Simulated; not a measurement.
# SrHgPb: trial inputs, part 2 of 2

Aim: change settings of a sound input for SrHgPb at random, sound and unsound, see how each run ends, and step back from each failure until it runs.

DFT PBE, scalar-relativistic, plane waves, PAW for the reference; the trials change it, as their inputs show.

These settings were drawn at random to show what each does; none of the numbers is a converged property of the crystal.

The input of step 2, to which the differences refer:

```yaml
crystal:
  lattice:
    - [5.0557208741, 0.0, 0.0]
    - [-2.5278604371, 4.3783827115, 0.0]
    - [0.0, 0.0, 8.30363516]
  atoms:
    - { symbol: Sr, position: [0.0, 0.0, 0.16604556] }
    - { symbol: Sr, position: [0.0, 0.0, 0.66604556] }
    - { symbol: Hg, position: [0.33333333, 0.66666667, 0.97417554] }
    - { symbol: Hg, position: [0.66666667, 0.33333333, 0.47417554] }
    - { symbol: Pb, position: [0.33333333, 0.66666667, 0.3797799] }
    - { symbol: Pb, position: [0.66666667, 0.33333333, 0.8797799] }
basis:
  ecutwfc: 420
kpoints:
  mp_grid: { grid: [3, 3, 2] }
hamiltonian:
  xc: pbe
scf:
  occupations: { method: gaussian, width: 0.1 }
output:
  forces: true
  stress: true
  eigenvalues: true
```

## Step 9: Trial 5, with the band count set back

Input file input.yaml:

```yaml
crystal:
  lattice:
    - [5.0557208741, 0.0, 0.0]
    - [-2.5278604371, 4.3783827114, 0.0]
    - [0.0, 0.0, 8.30363516]
  atoms:
    - { symbol: Sr, position: [0.0, 0.0, 0.16604556] }
    - { symbol: Sr, position: [0.0, 0.0, 0.66604556] }
    - { symbol: Hg, position: [0.3333333333, 0.6666666667, 0.97417554] }
    - { symbol: Hg, position: [0.6666666667, 0.3333333333, 0.47417554] }
    - { symbol: Pb, position: [0.3333333333, 0.6666666667, 0.3797799] }
    - { symbol: Pb, position: [0.6666666667, 0.3333333333, 0.8797799] }
basis:
  ecutwfc: 420
  ecutrho_ratio: 12
kpoints:
  mp_grid: { grid: [3, 3, 1] }
hamiltonian:
  xc: pbe
scf:
  occupations: { method: gaussian, width: 0.1 }
  eigensolver: { kind: davidson, full_accuracy: true }
  max_iter: 30
  convergence: { dr2_threshold: "1e-10 eV" }
output:
  forces: true
  stress: true
  eigenvalues: true
```

Launch:

```console
dft run input.yaml --threads 1 --pin off --max-ram 1331MiB --backend cpu --events-out ev --progress --plain --runs-dir out
```

The log of the run (excerpt; [...] marks lines left out):

```text
Warning: RAYON_NUM_THREADS=1 ignored (pool sized by the plan → 1); use --threads N
[...]
Pseudopotentials: kind: paw
Pseudopotential: Sr, paw, valence charge 10, recommended cutoff 420 eV (normal), Sr.paw
Pseudopotential: Hg, paw, valence charge 20, recommended cutoff 420 eV (normal), Hg.paw
Pseudopotential: Pb, paw, valence charge 14, recommended cutoff 420 eV (normal), Pb.paw
Functional definition: PBE
[...]
Crystal: 6 atoms, lattice volume = 183.808 Å³
Basis set: ecut = 420 eV, 3657 PW (Γ), exchange–correlation on 120×120×200 points (8 copies of the dense FFT grid, shifted against one another)
Bands: 53, of which v1, the nominal top of the filled ones, is band 44 counted from 1 (43 counted from 0)
Symmetry: 12 space group operations
Space group: P63mc (ITA 186), of the structure as read, at distance tolerance 5.7e-5 Å
k-points: 3 of 9
[...]
SCF iter   9: F=-58531.405357 eV  HF=-58531.405357 eV  |F-HF|=2.18e-11  |Δ(HF+E_count)|=  1.67e-10  Δρ=9.11e-8  dr2=1.20e-11  ethr=2.30e-12 (applied; sched 1.00e-12)  ⟨swp⟩=2.0  Hψ=292  notcnv=0
[...]
SCF converged after 9 iterations
Free energy (F): -58531.405357 eV
[...]
E sigma→0 (E₀):  -58531.393499 eV
Entropy (-TS):   -0.023716 eV (-3.953 meV/atom)
Fermi energy:    11.006765 eV
[...]
--- Forces (eV/Å), atoms counted from 1 ---
  atom   1  Sr    -0.00000000    -0.00000000     0.00935884
  atom   2  Sr     0.00000000     0.00000000     0.00935884
  atom   3  Hg     0.00000000     0.00000000    -0.17746585
  atom   4  Hg     0.00000000     0.00000000    -0.17746585
  atom   5  Pb    -0.00000000    -0.00000000     0.16810830
  atom   6  Pb     0.00000000    -0.00000000     0.16810830
[...]
--- Stress (GPa, compression-positive) ---
        4.141049      -0.000000       0.000000
        0.000000       4.141049       0.000000
        0.000000       0.000000      -4.688213
  P = ⅓ Tr σ = 1.1980 GPa (11.980 kbar)
--- Band table (eV) ---
[...]
```

Run time: 19 s. Hardware: 1 thread of an x86-64 CPU, shared host; peak memory 0.73 GiB.

The run converges in 9 SCF iterations on 3 irreducible k-points: energy 96.1 meV per atom below the reference, pressure 1.20 GPa, largest force 0.177 eV/Å, no gap on the mesh.

## Step 10: Trial 6

Input file input.yaml:

```yaml
crystal:
  lattice:
    - [5.0557208741, 0.0, 0.0]
    - [-2.5278604371, 4.3783827114, 0.0]
    - [0.0, 0.0, 8.30363516]
  atoms:
    - { symbol: Sr, position: [0.0, 0.0, 0.16604556] }
    - { symbol: Sr, position: [0.0, 0.0, 0.66604556] }
    - { symbol: Hg, position: [0.3333333333, 0.6666666667, 0.97417554] }
    - { symbol: Hg, position: [0.6666666667, 0.3333333333, 0.47417554] }
    - { symbol: Pb, position: [0.3333333333, 0.6666666667, 0.3797799] }
    - { symbol: Pb, position: [0.6666666667, 0.3333333333, 0.8797799] }
basis:
  ecutwfc: 440
kpoints:
  mp_grid: { grid: [3, 3, 2] }
hamiltonian:
  xc: rpbe
scf:
  occupations: { method: gaussian, width: 0.1 }
output:
  forces: true
  stress: true
  eigenvalues: true
```

Launch:

```console
dft run input.yaml --threads 1 --pin off --max-ram 1331MiB --backend cpu --events-out ev --progress --plain --runs-dir out
```

The log of the run (excerpt; [...] marks lines left out):

```text
Warning: RAYON_NUM_THREADS=1 ignored (pool sized by the plan → 1); use --threads N
[...]
Pseudopotentials: kind: paw
Pseudopotential: Sr, paw, valence charge 10, recommended cutoff 420 eV (normal), Sr.paw
Pseudopotential: Hg, paw, valence charge 20, recommended cutoff 420 eV (normal), Hg.paw
Pseudopotential: Pb, paw, valence charge 14, recommended cutoff 420 eV (normal), Pb.paw
Functional definition: RPBE
[...]
Crystal: 6 atoms, lattice volume = 183.808 Å³
Basis set: ecut = 440 eV, 3887 PW (Γ), exchange–correlation on 72×72×120 points (8 copies of the dense FFT grid, shifted against one another)
Bands: 53, of which v1, the nominal top of the filled ones, is band 44 counted from 1 (43 counted from 0)
Symmetry: 12 space group operations
Space group: P63mc (ITA 186), of the structure as read, at distance tolerance 5.7e-5 Å
k-points: 6 of 18
[...]
SCF iter   7: F=-58603.785975 eV  HF=-58603.785975 eV  |F-HF|=4.68e-9  |Δ(HF+E_count)|=   1.04e-7  Δρ=1.87e-6  dr2=7.77e-9  ethr=1.14e-10  ⟨swp⟩=9.3  Hψ=1400  notcnv=0
[...]
SCF converged after 7 iterations
Free energy (F): -58603.785975 eV
[...]
E sigma→0 (E₀):  -58603.781079 eV
Entropy (-TS):   -0.009791 eV (-1.632 meV/atom)
Fermi energy:    10.667361 eV
[...]
--- Forces (eV/Å), atoms counted from 1 ---
  atom   1  Sr    -0.00000000     0.00000000     0.05974343
  atom   2  Sr     0.00000000     0.00000000     0.05974343
  atom   3  Hg     0.00000000    -0.00000000    -0.03179485
  atom   4  Hg     0.00000000    -0.00000000    -0.03179485
  atom   5  Pb    -0.00000000     0.00000000    -0.02797903
  atom   6  Pb     0.00000000     0.00000000    -0.02797903
[...]
--- Stress (GPa, compression-positive) ---
        4.197583      -0.000000       0.000000
       -0.000000       4.197583       0.000000
        0.000000      -0.000000       0.791152
  P = ⅓ Tr σ = 3.0621 GPa (30.621 kbar)
--- Band table (eV; the first three rows and the last of 6) ---
[...]
```

Wall time 9.5 s (1 thread of an x86-64 CPU, shared host); peak memory 0.43 GiB.

The run converges in 7 SCF iterations on 6 irreducible k-points: pressure 3.06 GPa, largest force 0.060 eV/Å, no gap on the mesh. Forces of this functional on these PAW sets can be off by 10 %.

## Step 11: Summary of the trials

This closing draws on all 2 parts.

| trial | keys drawn | first outcome | set back | last run, energy against the reference (per atom) | its CPU time |
| --- | --- | --- | --- | --- | --- |
| 1 | the charge, the wavefunction cutoff, the SCF limits, the k-points, the functional | converged | none | n/a | 5 s |
| 2 | the SCF limits, the k-points, the outputs asked, the task | refused | none | n/a | under 0.1 s |
| 3 | the wavefunction cutoff | converged | none | 754 eV | 2.1 s |
| 4 | the band count, the wavefunction cutoff, the SCF limits, the functional | converged | none | n/a | 5.2 s |
| 5 | the band count, the wavefunction cutoff, the SCF limits, the k-points, the density cutoff, the solver, the spin settings | refused | the wavefunction cutoff, the band count | -96.1 meV | 19 s |
| 6 | the wavefunction cutoff, the functional | converged | none | n/a | 9.4 s |

Of the 6 drawn inputs in this table 4 converged at once. Energies (at zero smearing) are compared only where functional, U, dispersion, potentials, charge, fields and number of atoms are the reference's. These settings were drawn at random to show what each does; none of the numbers is a converged property of the crystal.
